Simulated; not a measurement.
# NiF2: enthalpy against pressure

NiF2, P4_2/mnm, a = 4.757 Å, c = 3.138 Å. The program: PBE+U, PAW, 420 eV, Γ-centred 6×6×8 mesh on 6 atoms, Gaussian smearing 0.02 eV; U_eff Ni 6.20 eV; collinear spin, largest moment 1.8 μB. Cell and atoms are relaxed at each pressure, and no other structure is tried, so the rows at high pressure may lie past a change of phase. y is the enthalpy over the state at zero pressure; there V0 = 11.835 Å³/atom. The pressures are the targets, met within 0.05 GPa.

```tsv
P (GPa)	y (eV/atom)
-3.0	-0.2251
0.0	0.0000
3.0	0.2186
8.0	0.5708
15.0	1.0436
30.0	?
60.0	3.7325
```

**Question.** Fit y = c1 P + c2 P² + c3 P³ to the other rows, say what c1 and c2 mean, and predict the missing value.

**Answer.** Least squares on the rows shown. y = 0.073838 P − 0.00031612 P² + 2.0382×10⁻⁶ P³. Since dH/dP = V, c1 is V0: 0.073838 eV/GPa × 160.2 = 11.829 Å³ against 11.835; c2 = −V0/(2B0) gives B0 = 117 GPa, where a Birch–Murnaghan fit to the volumes of the same runs (not shown) gives 102 GPa: a cubic over this range folds the higher terms into c2. Above P = −c2/(3 c3) = 52 GPa the cubic's slope, the volume, would rise with pressure, so the form fails there. At P = 30.0 the fit asked for gives 1.9857 eV/atom. The run gave 1.9960 eV/atom, so the fit is 0.0103 eV/atom too low, 0.26 % of the span of the series, against an rms of 0.0005 eV/atom on the fitted rows. With a term in P⁴ added, a fit to the same known rows predicts 2.0033 eV/atom, a smaller miss on the other side.

The state reached may not be the lowest one. The program reads another magnetic order as possibly lower. Moments started parallel, and an antiferromagnetic order may lie lower.

Cost: 7 runs of about 16 core-minutes in all, on Arm Neoverse V1 (shared hosts).